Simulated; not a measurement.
# Two self-consistent states of BaY2NiO5

Aim: solve BaY2NiO5 (a database structure at a slightly changed volume) from each of its saved states, at one geometry and mesh, and see which is lowest and how they differ.

Method: DFT, PBEsol, with U_eff = 5.29 eV on Ni d, plane waves, PAW.

## Step 1: The cell

It takes space group Immm (No. 71, orthorhombic). Conventional cell: a = 3.796 Å, b = 5.815 Å, c = 11.429 Å, α = 90.00°, β = 90.00°, γ = 90.00°. Ba (site symmetry mmm) has 10 O at 2.91 to 2.96 Å as nearest neighbours. Y (site symmetry mm2) is surrounded by 7 O at 2.27 to 2.44 Å. Ni (site symmetry mmm) has 6 O at 1.90 to 2.20 Å as nearest neighbours. O (site symmetry m) has 1 Ni at 2.20 Å and 3 Y at 2.27 to 2.44 Å and 2 Ba at 2.96 Å as nearest neighbours. Around O (site symmetry mmm) lie 2 Ni at 1.90 Å and 2 Y at 2.32 Å.

As a file:

```
Ba Y Ni O
1.0
    -1.89805    2.90739    5.71434
     1.89805   -2.90739    5.71434
     1.89805    2.90739   -5.71434
Ba Y Ni O
1 2 1 5
Direct
  0.50000 0.00000 0.50000
  0.20270 0.20270 0.00000
  0.79730 0.79730 0.00000
  0.00000 0.50000 0.50000
  0.38950 0.64870 0.74080
  0.90790 0.64870 0.25920
  0.61050 0.35130 0.25920
  0.09210 0.35130 0.74080
  0.00000 0.00000 0.00000
```

The states: A, Ni4 up (collinear spin); B, no atom with a moment over 0.3 μB (no spin polarisation). Each run reads its own saved solution as saved_state.

## Step 2: State A: the run

Input file input.yaml:

```yaml
crystal:
  lattice:
    - [-1.89805221, 2.90738601, 5.7143433]
    - [1.89805221, -2.90738601, 5.7143433]
    - [1.89805221, 2.90738601, -5.7143433]
  atoms:
    - { symbol: Ba, position: [0.5, 0.0, 0.5], spin: 0.0 }
    - { symbol: "Y", position: [0.2027, 0.2027, 0.0], spin: 0.0 }
    - { symbol: "Y", position: [0.7973, 0.7973, 0.0], spin: 0.0 }
    - { symbol: Ni, position: [0.0, 0.5, 0.5], spin: 2.0 }
    - { symbol: O, position: [0.3895, 0.6487, 0.7408], spin: 0.0 }
    - { symbol: O, position: [0.9079, 0.6487, 0.2592], spin: 0.0 }
    - { symbol: O, position: [0.6105, 0.3513, 0.2592], spin: 0.0 }
    - { symbol: O, position: [0.0921, 0.3513, 0.7408], spin: 0.0 }
    - { symbol: O, position: [0.0, 0.0, 0.0], spin: 0.0 }
  symmetry: { detect: false, time_reversal: true }
kpoints:
  mp_grid: { grid: [6, 6, 6], shift: [0, 0, 0] }
  band_path:
    path:
      - [0.0, 0.0, 0.0]
      - [0.5, 0.5, -0.5]
      - [0.27758187, 0.72241813, -0.27758187]
      - [-0.27758187, 0.27758187, 0.27758187]
      - [0.0, 0.0, 0.0]
      - [0.31471616, -0.31471616, 0.31471616]
      - [0.68528384, 0.31471616, -0.31471616]
      - [0.5, 0.5, -0.5]
      - [0.0, 0.0, 0.0]
      - [0.0, 0.5, 0.0]
      - [0.25, 0.25, 0.25]
    npoints: 7
magnetization:
  spin_polarized: true
scf:
  occupations: { method: fermi_dirac }
  lower_state_search: "off"
  max_iter: 200
hamiltonian:
  pseudopotentials: { kind: paw }
  xc: pbesol
  hubbard:
    projectors: all-electron-ortho-atomic
    sites: [{ species: Ni, l: d, u_eff: 5.29 }]
basis:
  ecutwfc: 420
  fft_grid_basis: typed
output:
  forces: true
  stress: true
  eigenvalues: true
  populations: true
  elf: true
  write_potential: true
  volumetric_format: npy
  dos:
    e_range: [-12, 8]
    de: 0.05
    projected: { site_lists: { Ba: [Ba], Ni: [Ni], O: [O], "Y": ["Y"] } }
  write_density: true
checkpoint:
  read: saved_state
```

Run with:

```console
$ dft run input.yaml --threads 2 --pin off --max-ram 5120MiB --backend cpu --events-out ev --progress --plain --runs-dir out
```

The program printed, cut to the lines that bear on the results:

```text
Warning: checkpoint.read: basis.xc_grid differs: saved 1, current 2 (points along each axis for each point of the dense box; where the key is left out runs that use forces, runs that use the stress, dielectric runs by a finite field, finite-displacement phonons, runs of [...]
Warning: RAYON_NUM_THREADS=2 ignored (pool sized by the plan → 2); use --threads N
Ba: projections on atomic orbitals take those of the free atom [Kr 4d10] 5s2 5p6 6s2, of charge +0.00 (hamiltonian.pseudopotentials.projection_atoms); the dataset's partial waves leave at most 9.7e-6 of an orbital's norm unspanned inside its sphere
Y: projections on atomic orbitals take those of the free atom [Ar 3d10] 4s2 4p6 4d1 5s2, of charge +0.00 (hamiltonian.pseudopotentials.projection_atoms); the dataset's partial waves leave at most 3.7e-6 of an orbital's norm unspanned inside its sphere
Ni: projections on atomic orbitals take those of the free atom [Ne] 3s2 3p6 3d8 4s2, of charge +0.00 (hamiltonian.pseudopotentials.projection_atoms); the dataset's partial waves leave at most 1.6e-6 of an orbital's norm unspanned inside its sphere
O: projections on atomic orbitals take those of the free atom [He] 2s2 2p4, of charge +0.00 (hamiltonian.pseudopotentials.projection_atoms); the dataset's partial waves leave at most 1.9e-8 of an orbital's norm unspanned inside its sphere
[...]
Pseudopotentials: kind: paw
Pseudopotential: Ba, paw, valence charge 10, recommended cutoff 420 eV (normal), Ba.paw
Pseudopotential: Y, paw, valence charge 11, recommended cutoff 420 eV (normal), Y.paw
[...]
NSCF: frozen V_eff on 71 k-points
SCF converged after 10 iterations
Magnetization: 2.0000 μB (41.0000 up, 39.0000 down)
Absolute magnetization: 2.0616 μB (∫|ρ↑−ρ↓|, with the PAW one-centre terms)
Spin contamination: 0.0034 ħ² per cell (⟨S²⟩ above its minimum at these occupations)
[...]
Free energy (F): -22072.863343 eV
[...]
E sigma→0 (E₀):  -22072.863339 eV
Entropy (-TS):   -0.000008 eV (-0.001 meV/atom)
Fermi energy:    11.891489 eV
[...]
--- Forces (eV/Å), atoms counted from 1 ---
  atom   1  Ba    -0.00000000     0.00000001    -0.00000001
  atom   2  Y      0.00000026     0.00001556     0.05552016
  atom   3  Y     -0.00000027    -0.00001559    -0.05552014
  atom   4  Ni    -0.00000002    -0.00000008    -0.00000001
  atom   5  O     -0.00004182    -0.02079604     0.18671169
  atom   6  O     -0.00000961     0.02069779     0.18666603
  atom   7  O      0.00004182     0.02079601    -0.18671170
  atom   8  O      0.00000961    -0.02069776    -0.18666606
[...]
--- Stress (GPa, compression-positive) ---
       -5.433797      -0.000022      -0.000063
        0.000025      -6.234791      -0.000165
        0.000014      -0.000064      -5.791658
  P = ⅓ Tr σ = -5.8201 GPa (-58.201 kbar)
--- Band table (eV; the first three rows and the last of 224) ---
[...]
Occupation matrices written to <dir>
--- Löwdin populations: 9 sites ---
  site symbol       q [e]    m [muB]
     0     Ba      8.1851    -0.0012
     1      Y     10.0646     0.0071
     2      Y     10.0646     0.0071
     3     Ni     16.7881     1.6452
     4      O      6.8440     0.0615
     5      O      6.8440     0.0615
     6      O      6.8440     0.0615
     7      O      6.8440     0.0615
     8      O      6.9255     0.0978
  spilling = 0.007453 (of n_electrons = 80.000000)
```

Run time: 2.8 min. Hardware: 2 threads of Arm Neoverse V1, shared host; peak memory 1.6 GiB.

## Step 3: State A: levels and charges

Counts of states in windows (eV from the Fermi level; tetrahedra), total and projected:

```
from    to  total    up  down  Ni d   O p   Y d
-9.0  -8.0   0.41  0.41  0.00  0.25  0.14  0.01
-8.0  -7.0   1.37  1.37  0.00  1.07  0.24  0.02
-7.0  -6.0   4.55  3.21  1.33  2.66  1.40  0.20
-6.0  -5.0   3.96  1.27  2.69  1.72  1.72  0.23
-5.0  -4.0   8.29  3.80  4.47  0.72  5.91  1.11
-4.0  -3.0   9.08  4.46  4.62  0.88  6.95  0.70
-3.0  -2.0   9.59  4.85  4.76  0.76  8.17  0.31
-2.0  -1.0   0.74  0.62  0.12  0.14  0.54  0.02
-1.0   0.0   0.00  0.00  0.00  0.00  0.00  0.00
 0.0   1.0   0.00  0.00  0.00  0.00  0.00  0.00
 1.0   2.0   2.63  0.57  2.06  1.25  0.29  0.57
 2.0   3.0   2.11  0.84  1.27  0.29  0.30  0.84
 3.0   4.0   4.87  2.44  2.43  0.02  0.42  2.35
```

On the mesh the valence top lies at -1.02 eV and the conduction bottom at 0.91 eV on this scale.

Gathered by element (positive charge: electrons given up): Löwdin charges also hold the electrons that the projection spills.

```csv
element,atoms,Löwdin charge (e),"sphere moment, size (μB)"
Ba,1,+1.82,0.00
Y,2,+0.94,0.01
Ni,1,+1.21,1.61
O,5,-0.93 to -0.84,0.05 to 0.06
```

The Löwdin projection spills 0.7 % of the electrons and depends on the orbitals chosen; where it disagrees with Bader's partition, neither is an observable.

Eigenvalues of the corrected shells' occupation matrices:

| atom | shell | spin | eigenvalues |
| --- | --- | --- | --- |
| Ni4 | d | up | 0.99 0.99 0.99 1.00 1.00 |
| Ni4 | d | down | 0.14 0.20 0.99 0.99 0.99 |

The main site moments: Ni4 up.

## Step 4: Run from state B

Input file input.yaml:

```yaml
crystal:
  lattice:
    - [-1.89805221, 2.90738601, 5.7143433]
    - [1.89805221, -2.90738601, 5.7143433]
    - [1.89805221, 2.90738601, -5.7143433]
  atoms:
    - { symbol: Ba, position: [0.5, 0.0, 0.5] }
    - { symbol: "Y", position: [0.2027, 0.2027, 0.0] }
    - { symbol: "Y", position: [0.7973, 0.7973, 0.0] }
    - { symbol: Ni, position: [0.0, 0.5, 0.5] }
    - { symbol: O, position: [0.3895, 0.6487, 0.7408] }
    - { symbol: O, position: [0.9079, 0.6487, 0.2592] }
    - { symbol: O, position: [0.6105, 0.3513, 0.2592] }
    - { symbol: O, position: [0.0921, 0.3513, 0.7408] }
    - { symbol: O, position: [0.0, 0.0, 0.0] }
kpoints:
  mp_grid: { grid: [6, 6, 6], shift: [0, 0, 0] }
magnetization:
  spin_polarized: false
scf:
  occupations: { method: fermi_dirac }
  lower_state_search: "off"
  max_iter: 200
hamiltonian:
  pseudopotentials: { kind: paw }
  xc: pbesol
  hubbard:
    projectors: all-electron-ortho-atomic
    sites: [{ species: Ni, l: d, u_eff: 5.29 }]
basis:
  ecutwfc: 420
  fft_grid_basis: typed
output:
  forces: true
  stress: true
  eigenvalues: true
  populations: true
  elf: true
  write_potential: true
  volumetric_format: npy
  dos:
    e_range: [-12, 8]
    de: 0.05
    projected: { site_lists: { Ba: [Ba], Ni: [Ni], O: [O], "Y": ["Y"] } }
  write_density: true
checkpoint:
  read: saved_state
```

Run with:

```console
$ dft run input.yaml --threads 2 --pin off --max-ram 5120MiB --backend cpu --events-out ev --progress --plain --runs-dir out
```

The program printed, cut to the lines that bear on the results:

```text
Warning: checkpoint.read: basis.xc_grid differs: saved 1, current 2 (points along each axis for each point of the dense box; where the key is left out runs that use forces, runs that use the stress, dielectric runs by a finite field, finite-displacement phonons, runs of [...]
Warning: RAYON_NUM_THREADS=2 ignored (pool sized by the plan → 2); use --threads N
Ba: projections on atomic orbitals take those of the free atom [Kr 4d10] 5s2 5p6 6s2, of charge +0.00 (hamiltonian.pseudopotentials.projection_atoms); the dataset's partial waves leave at most 9.7e-6 of an orbital's norm unspanned inside its sphere
Y: projections on atomic orbitals take those of the free atom [Ar 3d10] 4s2 4p6 4d1 5s2, of charge +0.00 (hamiltonian.pseudopotentials.projection_atoms); the dataset's partial waves leave at most 3.7e-6 of an orbital's norm unspanned inside its sphere
[...]
Entropy (-TS):   -0.039271 eV (-4.363 meV/atom)
Fermi energy:    11.063311 eV
[...]
--- Forces (eV/Å), atoms counted from 1 ---
  atom   1  Ba    -0.00000000     0.00000000     0.00000000
  atom   2  Y      0.00000000    -0.00000000     0.20526030
  atom   3  Y     -0.00000000     0.00000000    -0.20526030
  atom   4  Ni     0.00000000    -0.00000000    -0.00000000
  atom   5  O      0.00000000     0.11180273     0.47837699
  atom   6  O      0.00000000    -0.11180273     0.47837699
  atom   7  O     -0.00000000    -0.11180273    -0.47837699
  atom   8  O     -0.00000000     0.11180273    -0.47837699
[...]
--- Stress (GPa, compression-positive) ---
      -14.182217       0.000000       0.000000
        0.000000      -5.337263      -0.000000
        0.000000      -0.000000      -2.711489
  P = ⅓ Tr σ = -7.4103 GPa (-74.103 kbar)
--- Band table (eV; the first three rows and the last of 46) ---
[...]
Occupation matrices written to <dir>
--- Löwdin populations: 9 sites ---
  site symbol       q [e]
     0     Ba      8.1811
     1      Y     10.0610
     2      Y     10.0610
     3     Ni     17.0073
     4      O      6.8240
     5      O      6.8240
     6      O      6.8240
     7      O      6.8240
     8      O      6.8199
  spilling = 0.007170 (of n_electrons = 80.000000)
```

Run time: 18 s. Hardware: 2 threads of Arm Neoverse V1, shared host; peak memory 0.8 GiB.

## Step 5: State B: levels and charges

States per cell by energy window, from dos.tsv and pdos.tsv (tetrahedra; eV from the Fermi level):

```csv
from,to,total,Ni d,O p,Y d
-7.0,-6.0,0.87,0.10,0.59,0.06
-6.0,-5.0,3.32,1.13,1.76,0.18
-5.0,-4.0,6.44,2.21,3.39,0.48
-4.0,-3.0,9.15,1.38,6.15,1.05
-3.0,-2.0,9.44,1.42,6.98,0.53
-2.0,-1.0,6.80,1.30,5.12,0.19
-1.0,0.0,2.00,0.90,0.94,0.09
0.0,1.0,0.92,0.69,0.16,0.02
1.0,2.0,1.11,0.64,0.33,0.05
2.0,3.0,1.59,0.01,0.21,0.77
3.0,4.0,2.26,0.01,0.25,1.18
```

On the mesh the valence top lies at -0.13 eV and the conduction bottom at 0.05 eV on this scale.

Gathered by element (positive charge: electrons given up): Löwdin charges also hold the electrons that the projection spills.

| element | atoms | Löwdin charge (e) |
| --- | --- | --- |
| Ba | 1 | +1.82 |
| Y | 2 | +0.94 |
| Ni | 1 | +0.99 |
| O | 5 | -0.82 |

Löwdin charges rest on a small set of atomic orbitals that misses 0.7 % of the electrons, so they need not add up to the cell's charge and can differ from Bader's even in sign.

Occupation eigenvalues of the Hubbard shells:

```csv
atom,shell,spin,eigenvalues
Ni4,d,each,0.32 0.98 0.98 0.99 0.99
```

## Step 6: The states side by side

```csv
state,free energy (meV/atom),largest site moment (μB),size of the net moment (μB/cell),gap (eV),pressure (GPa),largest force (eV/Å),SCF cycles
A,0.0,1.61,2.00,1.93,-5.8,0.19,10
B,149.3,–,–,0.18,-7.4,0.49,10
```

State A wins by 149.3 meV per atom over B. Gaps that take in a band path and gaps read on the mesh alone aren't sampled alike. At the same volume their pressures differ by 1.6 GPa, the state with the larger moments having the higher pressure, so it wants the larger volume. Not all runs allow spin: where it is off, the gap in energy is mostly the cost of forbidding moments, not two ends of one search.

Limits of this run: a band edge lies within two smearing widths of the Fermi level; gaps of Fe, Co and Ni magnets can come out low on these datasets; the gap is not wide against the smearing.
